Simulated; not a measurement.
The system is LaSb.

```
La Sb
1.0
     0.00000    3.24500    3.24500
     3.24500    0.00000    3.24500
     3.24500    3.24500    0.00000
La Sb
1 1
Cartesian
  0.0000 0.0000 0.0000
  3.2450 3.2450 3.2450
```

Program: an electronic-structure code. Alike in all runs: task band structure; potentials or basis built-in PAW; cell as given; cutoff (eV) 420; smearing fermi-dirac 0.05 eV.

Task: Order these runs on this cell by their pressure, lowest first.
A. level revPBE; spin off; k mesh 7 × 7 × 7
B. level PBEsol; spin SOC, no magnetisation; k mesh 5 × 5 × 5
C. level BLYP; spin off; k mesh 7 × 7 × 7

Result: B (-1.1 GPa), A (2.6 GPa), C (4.7 GPa).

Caveats: the PAW data sets come from PBE, with cores solved anew for the run's functional, which leaves a small shift of forces and pressure.

Runs at the PBE level aren't shown here.

Timing: 3 timed runs behind this (inputs of 2 atoms) took 2.1 to 30 s of wall time each, on 2 threads of AMD EPYC 7571 or Intel Xeon Platinum 8488C (Sapphire Rapids). The hosts were shared, and the program was a development build.
